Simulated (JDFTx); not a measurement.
Runs of JDFTx 1.7.0 (patched build) on HgS. The structure is cubic, space group Fm-3m (No. 225). The conventional cell has a = 5.582 Å, b = 5.582 Å, c = 5.582 Å, α = 90.00°, β = 90.00°, γ = 90.00°. Hg (site symmetry m-3m) has 6 S at 2.79 Å as nearest neighbours. S (site symmetry m-3m) is surrounded by 6 Hg at 2.79 Å. Measurements of this composition are mostly on another form, of space group No. 152.

```csv
task,level,potentials or basis,spin,k mesh,cutoff (eV),band ratio of the Davidson solver,max SCF steps,SCF threshold on the energy,solver of the electrons,further solve for the empty bands,mesh quality,gap on the mesh (eV),pressure (GPa)
single point,TASK,SG15-PBE-1.2,off,5 × 5 × 5,1088,-,100,1e-09 Ha,scf,yes,coarse,none,3.2
single point,BLYP,PseudoDojo-SR-PBE-0.5-standard,off,8 × 8 × 8,898,-,100,1e-09 Ha,scf,yes,not flagged,none,(a)
single point,PBE,PseudoDojo-SR-PBE-0.5-standard,off,8 × 8 × 8,898,-,100,1e-09 Ha,scf,yes,not flagged,none,(b)
single point,PBE,PseudoDojo-FR-PBE-0.4-standard,"SOC, no magnetisation",8 × 8 × 8,898,-,100,1e-08 Ha,scf,yes,not flagged,none,-1.2
single point,LDA,PseudoDojo-SR-LDA-0.4.1-standard,off,8 × 8 × 8,816,-,100,1e-09 Ha,scf,yes,not flagged,none,-7.4
single point,PBEsol,PseudoDojo-SR-PBEsol-0.4.1-standard,off,8 × 8 × 8,898,-,100,1e-09 Ha,scf,yes,not flagged,none,-5.0
```

Alike in all rows: cell as given; smearing fermi-dirac 0.05 eV.

Estimate the missing entries.

(a) 4.9; (b) -0.7.

Caveats: some runs use coarse meshes; the potentials were made for another functional, which shifts forces and pressure (some runs); the empty levels aren't tightly converged (some runs).

A k mesh can miss the band edges, and rows without SOC leave out spin-orbit coupling on Hg.

A gap of «none» marks a metal or a gap under the smearing width.

Wall time of the runs with 2 atoms in the input: BLYP single point, 70 s; LDA single point, 78 s; PBEsol single point, 83 s; PBE single point, 88 s; PBE single point with spin-orbit coupling, 94 s; TASK single point, 5.2 min. They ran on one thread of various AMD EPYC and Arm Neoverse processors. Launch command: `jdftx -c 1 -i HgS.in -o HgS.out`. This isn't a like-for-like benchmark. The hosts were shared with other jobs.
